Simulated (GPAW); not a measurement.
The system is HfN.

```xyz
2
Lattice="0.0000 2.4548 2.4548 2.4548 0.0000 2.4548 2.4548 2.4548 0.0000" Properties=species:S:1:pos:R:3 pbc="T T T"
Hf    0.0000    0.0000    0.0000
N     1.2274    1.2274    1.2274
```

The cell comes from a database or a generator and needn't be the stable form of this composition.

```yaml
Program: GPAW 26.7.0
Task: relaxation of cell and atoms
Functional: PBEsol
Potentials_or_basis: PAW data sets generated in the run's folder for this functional
Cutoff: 800 eV
Basis: pw
k_mesh: 9 × 9 × 9
Occupations: fermi-dirac, width 0.05 eV
Spin: no spin polarisation
```

At the start: pressure -4.2 GPa; volume 14.79 Å³/atom.

**Question.** Where does the relaxation end?

**Answer.** Over 3 steps the energy falls by 3.3 meV/atom and the volume is 14.48 Å³/atom (-2.1 %); space group F-43m (No. 216, to 0.05 Å).

Step by step:
```csv
step,energy change (eV),largest force (eV/Å),pressure (GPa),volume (Å³)
1,0.0000,0.0000,-4.22,29.59
2,-0.0046,0.0000,-2.62,29.34
3,-0.0067,0.0000,0.06,28.95
```

Final structure:
```xyz
2
Lattice="0.0000 2.4371 2.4371 2.4371 0.0000 2.4371 2.4371 2.4371 0.0000" Properties=species:S:1:pos:R:3 pbc="T T T"
Hf    0.0000    0.0000    0.0000
N     1.2186    1.2186    1.2186
```

Caveat: the real-space grid changes only in steps as the cell moves.

Timing: the PBEsol cell relaxation behind this (2 atoms in its input) needed 27 s of wall time on one thread of AMD EPYC 9R45 (Zen 5). The host was shared with other jobs, which can slow a run.
